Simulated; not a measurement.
## Field gradients of AlN with Ni replacing Al from run to run

Cell of run 1: a supercell of AlN (wurtzite type, P6_3mc) built from a COD entry, with the ions relaxed around the defect (PBE).

```
CELL_PARAMETERS angstrom
9.33900 0.00000 0.00000
-3.11300 5.39187 0.00000
0.00000 0.00000 9.96200
ATOMIC_POSITIONS crystal
Ni 0.10893 0.33960 0.99852
Al 0.11142 0.33385 0.49792
Al 0.11271 0.83700 0.99950
Al 0.11179 0.83375 0.49948
Al 0.44145 0.33181 0.99951
Al 0.44455 0.33298 0.49979
Al 0.44602 0.83605 0.99930
Al 0.44519 0.83401 0.49964
Al 0.77907 0.33229 0.99965
Al 0.77807 0.33313 0.49973
Al 0.77741 0.83108 0.99965
Al 0.77789 0.83243 0.49944
Al 0.22165 0.16755 0.24859
Al 0.22180 0.16687 0.75127
Al 0.22266 0.66627 0.24833
Al 0.22326 0.66841 0.75132
Al 0.55615 0.16746 0.24906
Al 0.55601 0.16723 0.75149
Al 0.55529 0.66602 0.24914
Al 0.55604 0.66643 0.75076
Al 0.88985 0.16618 0.24864
Al 0.88865 0.16513 0.75090
Al 0.88994 0.66671 0.24908
Al 0.88961 0.66618 0.75018
N 0.11115 0.33386 0.20116
N 0.11117 0.33432 0.68948
N 0.11158 0.83386 0.19133
N 0.11070 0.83313 0.68915
N 0.44462 0.33311 0.19127
N 0.44501 0.33357 0.68991
N 0.44603 0.83496 0.19113
N 0.44632 0.83447 0.68980
N 0.77819 0.33335 0.19128
N 0.77788 0.33340 0.68981
N 0.77730 0.83122 0.19131
N 0.77784 0.83113 0.68944
N 0.22313 0.16633 0.44104
N 0.22555 0.16158 0.93828
N 0.22369 0.66902 0.44090
N 0.23188 0.68989 0.93806
N 0.55616 0.16729 0.44021
N 0.55797 0.17178 0.94164
N 0.55563 0.66623 0.44023
N 0.55443 0.66397 0.94107
N 0.88764 0.16504 0.44109
N 0.87371 0.15119 0.93768
N 0.88931 0.66628 0.44007
N 0.88939 0.66547 0.94075
```

Atoms are numbered from 1 in the order listed; like atoms form one site, named after its first atom.

All runs are DFT with the program (plane waves and PAW, scalar-relativistic unless spin–orbit coupling is named, Γ-centred meshes, Fermi–Dirac smearing where given) in this cell, at cell charge -1. Start moments of run 1 as typed (μB): 2 on each Ni, none on the rest.

Run 1: PBE, with a start moment, atoms relaxed; 420 eV, 3×4×2 k-points, smearing 0.01 eV.
Run 2: r2SCAN, with a start moment, at the relaxed atoms; 500 eV, 3×4×2 k-points, smearing 0.01 eV.
Run 3: PBE+U, with a start moment, at the relaxed atoms; 420 eV, 3×4×2 k-points, smearing 0.01 eV (U = 6.0 eV on Ni d).

```json
{"run": "1", "Ni V_zz (η)": "9.71 (0.20)", "N25 V_zz (η)": "1.76 (0.11)", "N38 V_zz (η)": "1.79 (0.52)", "N40 V_zz (η)": "0.80 (0.72)", "N46 V_zz (η)": "0.95 (0.69)", "absolute moment (μB)": "2.1"}
{"run": "2", "Ni V_zz (η)": "7.54 (0.11)", "N25 V_zz (η)": "1.26 (0.09)", "N38 V_zz (η)": "1.30 (0.63)", "N40 V_zz (η)": "0.66 (0.80)", "N46 V_zz (η)": "0.62 (0.94)", "absolute moment (μB)": "2.1"}
{"run": "3", "Ni V_zz (η)": "?", "N25 V_zz (η)": "?", "N38 V_zz (η)": "?", "N40 V_zz (η)": "?", "N46 V_zz (η)": "?", "absolute moment (μB)": "?"}
```

V_zz in 10²¹ V/m²; 5 of the 48 sets of like atoms are followed.

**Question.** Estimate the row of run 3.

**Answer.** Ni: 8.89 (0.15); N25: 0.70 (0.08); N38: -0.73 (0.98); N40: 0.47 (0.71); N46: -0.41 (0.97); absolute moment (μB): 2.1. It lies nearest to run 2, from whose tensors on these sites it differs by 1.56 at most (largest principal value of the difference, on Ni). Taken one at a time, the functional (r2SCAN with its higher cutoff) moves the tensors on these sites by up to 2.29 (largest principal value of the change, on Ni), the Hubbard term by 2.08 (Ni). On some sites the largest principal value moves to another axis from run to run, and the sign of V_zz can flip with it. On Ni V_xx and V_yy change places between runs (or their axes turn by over 50°), so η hides a larger change.

The defect repeats with the cell of 48 atoms, so it feels its images: sites between two images don't show the values beside a lone defect, and zeros or small values of η there can come from the images' arrangement. N carries a gradient in the pure host already, so the values there aren't the defect's effect alone. The centre was started off its lattice site, so that it could distort. A uniform background compensates the cell's charge. With these PAW files V_zz is typically within 2 to 3 % of all-electron values, but misses above 10 % occur on Ni. In run 2 the program didn't check the stability of the electronic state in full, so a lower one may lie near. In run 1 the gap is small for the k-mesh or the smearing, and small gradients can still move by 0.1 × 10²¹ V/m² or more.

Time and hardware: 3 timed runs behind this (inputs of 48 atoms) took 3.3 to 5.4 min of wall time each, on 4 threads of Intel Xeon 6975P-C (Granite Rapids). Launch command: `dft run input.yaml --threads 4 --pin off --max-ram 10240MiB --backend cpu --events-out ev --progress --plain --runs-dir out`. The machines were shared, so the times are rough. The program was a development build.
